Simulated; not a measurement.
CsAu under changes of volume

One of the cells (38.600 Å³/atom); the others are scaled copies at fixed shape and fractional positions:

```xyz
2
Lattice="4.2580 0.0000 0.0000 0.0000 4.2580 0.0000 0.0000 0.0000 4.2580" Properties=species:S:1:pos:R:3 pbc="T T T"
Au    0.0000    0.0000    0.0000
Cs    2.1290    2.1290    2.1290
```

* Program: an electronic-structure code
* Functional: PBEsol
* Potentials or basis: all-electron LAPW, scalar-relativistic
* Cutoff: 133 eV (chosen from the basis error)
* Basis error allowed: 0.0005 eV/atom
* k mesh: 6 × 6 × 6
* Occupations: fermi-dirac, width 0.05 eV
* Spin: no spin polarisation

```tsv
volume (Å³/atom)	energy over the lowest point (meV/atom)	pressure (GPa)	gap on the mesh (eV)
36.284	0.00	-0.1	0.80
37.056	1.12	-0.4	0.83
37.828	3.54	-0.6	0.86
38.600	?	?	?
39.372	11.65	-1.0	0.92
40.144	17.07	-1.2	0.95
40.916	23.25	-1.4	0.98
```

Task: What does the run at 38.600 Å³/atom give?

Result: Energy over the lowest point 7.09 meV/atom; pressure -0.8 GPa; gap on the mesh 0.89 eV.

Worked out: A Birch-Murnaghan fit of order 3 (a polynomial in V^(-2/3)) to the other rows has its minimum at 36.07 Å³/atom, just outside them, with B0 = V·E''(V) = 14.9 GPa and B' = 5.2. It gives 7.10 meV/atom at 38.600 Å³/atom, against the run's 7.09, and -dE/dV = -0.8 GPa, against -0.8. A straight line through the other rows of the gap, of slope 1.5 eV per unit of ln V, gives 0.89 eV, against the run's 0.89.

Energies are extrapolated to zero smearing.

Caveats: spin-orbit coupling is left out, which moves the levels of the heavy elements.

A mesh can miss the band edges.

Timing: 7 timed runs behind this (PBEsol single point; inputs of 2 atoms) took 3.8 to 4.4 s of wall time each (median 4.2 s), on one thread of Intel Xeon 6975P-C (Granite Rapids). Launch command: `dft run input.yaml --threads 1 --pin off --max-ram 3072MiB --backend cpu --events-out ev --progress --plain --runs-dir out`. The hosts were shared, and the program was a development build.
